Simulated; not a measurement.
K$_{2}$Se: computed properties

These are results of DFT r2SCAN, scalar-relativistic, plane waves, PAW, not measurements.

Cutoff 500 eV; k points 6×6×6 on the computed 3-atom cell (Γ-centred); Gaussian smearing, width 0.02 eV; no spin polarisation.

The structure is relaxed at this level of theory with its symmetry kept.

The structure is cubic, space group Fm-3m (No. 225). The conventional cell has a = 7.676 Å, b = 7.676 Å, c = 7.676 Å, α = 90.00°, β = 90.00°, γ = 90.00°. K (site symmetry -43m) is surrounded by 4 Se at 3.32 Å. Around Se (site symmetry m-3m) lie 8 K at 3.32 Å.

```
Volume per atom                                                                                                                             : 37.69 Å³
Formation energy from the elements' standard states (uncorrected)                                                                           : -1.299 eV/atom
Generalised Kohn–Sham band gap                                                                                                              : 2.55 eV, indirect from X to Γ
Löwdin character of the top 1 eV of the valence band                                                                                        : Se 4p 90 %, K 4s 7 %
Löwdin character of the lowest 1 eV of the conduction band                                                                                  : K 4s 70 %, Se 4s 13 %, Se 4p 10 %, unprojected 5 %
Electron masses at the edge by Cartesian direction of the standard setting (m_e; degenerate bands sorted by energy; no spin-orbit coupling) : x: 0.34; y: 0.34; z: 0.34
Hole masses at the edge by Cartesian direction of the standard setting (m_e; degenerate bands sorted by energy; no spin-orbit coupling)     : x: 8.3, 8.3; y: 12, 1.3; z: 12, 1.3
Bulk modulus                                                                                                                                : 17.6 GPa
Its pressure derivative                                                                                                                     : 4.4
Bader charges (e)                                                                                                                           : K (2 in the cell) 0.78, Se (1 in the cell) -1.56
```

Run times: 9 of the runs behind this needed 4.7 to 36 s of wall time each (median 8.6 s), on one thread of Intel Xeon Platinum 8488C (Sapphire Rapids), where recorded. Among them: r2SCAN single point (5 runs), 4.7 to 36 s each; r2SCAN cell relaxation, 10 s. Launch command of the longest: `dft run input.yaml --threads 1 --pin off --max-ram 2560MiB --backend cpu --events-out ev --progress --plain --runs-dir out`. The times give a sense of scale, and aren't a controlled comparison. Some hosts were shared, so the times are rough. The program was a development build.
